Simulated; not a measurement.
Runs of the program on YbP. It takes space group Fm-3m (No. 225, cubic). Conventional cell: a = 5.551 Å, b = 5.551 Å, c = 5.551 Å, α = 90.00°, β = 90.00°, γ = 90.00°. Around Yb (site symmetry m-3m) lie 6 P at 2.78 Å. P (site symmetry m-3m) is surrounded by 6 Yb at 2.78 Å.

```tsv
task	level	spin	U	fixed moment (μB)	k mesh	hubbard projectors	double counting	pressure (GPa)	moment (μB)
single point	PBEsol	collinear, ferromagnetic start	-	0.8	7 × 7 × 7	-	-	-0.8	0.80
projected density of states	PBEsol+U	collinear, ferromagnetic start	Yb f U = 5 eV	-	8 × 8 × 8	ortho-atomic (the default)	fll (the default)	1.5	0.00
single point	PBEsol	collinear, ferromagnetic start	-	0.2	7 × 7 × 7	-	-	-1.3	0.20
single point	PBEsol	collinear, program default start	-	0.0	7 × 7 × 7	-	-	-1.3	0.00
single point	PBEsol	collinear, ferromagnetic start	-	1.2	7 × 7 × 7	-	-	(a)	1.20
```

Alike in all rows: potentials or basis built-in PAW; cell as given; cutoff (eV) 420; smearing fermi-dirac 0.05 eV.

**Question.** Estimate the missing entries.

**Answer.** (a) -1.1.

Caveats: spin-orbit coupling is left out, which moves the levels of the heavy elements; the PAW data sets come from PBE, with cores solved anew for the run's functional, which leaves a small shift of forces and pressure; the total moment is fixed, so each spin has its own Fermi level (some runs); without U or exact exchange the f levels are misplaced, which can close gaps and shift moments and volumes (some runs); the thresholds are loose for stress (some runs); the magnetic or orbital state may not be the lowest (some runs).

Cost: 5 timed runs behind this (inputs of 2 atoms) took 1.3 to 33 s of wall time each (median 2.1 s), on 2 threads of Arm Neoverse V1. Launch command: `dft run input.yaml --threads 2 --pin off --max-ram 5632MiB --backend cpu --events-out ev --progress --plain --runs-dir out`. The hosts were shared with other jobs. The program was a development build.
